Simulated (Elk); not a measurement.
# Compton profiles of Na (P6_3/mmc)

```yaml
crystal:
  lattice:
    - [3.76700, 0.00000, 0.00000]
    - [-1.88350, 3.26232, 0.00000]
    - [0.00000, 0.00000, 6.15400]
  atoms:
    - { symbol: Na, position: [0.33333, 0.66667, 0.25000] }
    - { symbol: Na, position: [0.66667, 0.33333, 0.75000] }
```

Level of theory, where no other is named: PBEsol, all-electron APW+lo in Elk 11.2.3 with local patches, scalar-relativistic. k mesh 8×8×6, Fermi-Dirac smearing of 0.027 eV, RKmax 7.5. Cell and positions are as listed in the database, not relaxed. This phase needn't be the one found at ambient conditions.

The momentum density of the 18 electrons in bands (cores left out) is summed up to 8 bohr⁻¹ and integrated over planes: J(p) = ∬ ρ(p) d²p⊥, in electrons a cell per bohr⁻¹, impulse approximation, no correlation correction.

(1) What are the directional profiles (Cartesian directions)?

(2) How many electrons have |p| along the first direction under 4 bohr⁻¹?

Answers

(1) 

```
p (bohr⁻¹)   J[x]   J[y]   J[z]
      0.00  7.193  7.152  7.258
      0.25  6.336  6.222  6.356
      0.50  4.302  4.312  4.264
      0.75  3.746  3.742  3.744
      1.00  3.290  3.266  3.267
      1.25  2.756  2.760  2.760
      1.50  2.253  2.264  2.264
      1.75  1.829  1.827  1.826
      2.00  1.459  1.452  1.452
      2.25  1.144  1.150  1.147
      2.50  0.904  0.905  0.906
      2.75  0.715  0.715  0.713
      3.00  0.566  0.565  0.565
      3.25  0.448  0.449  0.447
      3.50  0.358  0.358  0.358
      3.75  0.287  0.288  0.287
      4.00  0.231  0.231  0.231
```

(2) Twice the area under J[x] is 17.05 (the cutoff trims the planes, and the coarse grid in p adds an error of a per cent or so) of 18; the rest lies at higher momentum, in the tails that orthogonality to the cores and any tightly bound shells give, or beyond the cutoff.

Known limits: this read-out of Elk was held against a second program or published values on a few crystals only; momentum cutoff trims the tails of tight shells; anisotropy of a metal carries mesh noise.

Run time: the Elk run behind this (2 atoms in its input, one SCF iteration) needed 1.9 min of wall time on one thread of Arm Neoverse V1. Command: `OMP_NUM_THREADS=1 elk`. The host was shared with other jobs.
